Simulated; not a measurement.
A crystal relaxed with r2SCAN+rVV10 in a PAW code has space group I222 (No. 23) and a = 7.013 Å, b = 8.443 Å, c = 8.482 Å.

| atom | site | x | y | z |
| --- | --- | --- | --- | --- |
| Tl | 2b | 0.5000 | 0.0000 | 0.0000 |
| In | 2c | 0.0000 | 0.0000 | 0.5000 |
| In | 2a | 0.0000 | 0.0000 | 0.0000 |
| Xx | 2d | 0.0000 | 0.5000 | 0.0000 |
| Te | 8k | 0.2329 | 0.6760 | 0.1749 |

With r2SCAN the valence top lies at X and the conduction bottom at W–S (0.50 of the way from W), 0.31 eV higher; the smallest vertical gap, at X–F₂ (0.80 of the way from X), is 0.42 eV. With HSE06 the valence top lies at X and the conduction bottom at W–S (0.50 of the way from W), 0.53 eV higher; the smallest vertical gap, at X–F₂ (0.80 of the way from X), is 0.55 eV. The lowest empty level at X–F₂ (0.80 of the way from X) lies only 17 meV higher, so the place of the conduction bottom isn't settled. Meshes: r2SCAN 6×6×6, HSE06 4×4×4.

Q: Which element is Xx?
A. B
B. Al
C. Ga

A: C. Xx is Ga: an 8-atom cell of TlIn2GaTe4 (I222) from a materials database. Around Tl lie 2 In at 3.51 Å and 8 Te at 3.53–3.63 Å; around In lie 4 Te at 2.81 Å; around In lie 2 Tl at 3.51 Å and 8 Te at 3.51–3.65 Å; around Ga lie 4 Te at 2.66 Å; around Te lie 1 Ga at 2.66 Å and 3 In at 2.81–3.65 Å and 2 Tl at 3.53–3.63 Å.

(Simulation; spin polarisation is off.)

Spin-orbit coupling is left out; in compounds of Pb, Bi, Tl or Hg it can lower a gap by up to about 1 eV, split its edges or invert the bands.

Where an edge lies off the special points, it is a point of the mesh or the k point where a search put PBE's edge or least direct gap, reused for the other functionals, whose own edges may lie a little apart.

Run times: 5 timed runs behind this (inputs of 8 atoms) took 56 s to 10 min of wall time each (median 77 s), on 4 threads of Arm Neoverse V1. For example: PBE band structure, 56 s; r2SCAN single point, 61 s; r2SCAN+rVV10 relaxation, 2 min; HSE06 single point, 10 min. Launch command: `dft run input.yaml --threads 4 --pin off --max-ram 5529MiB --backend cpu --events-out ev --progress --plain --runs-dir out`. This isn't a like-for-like benchmark. The hosts were shared, so the times are rough. The program was a development build.
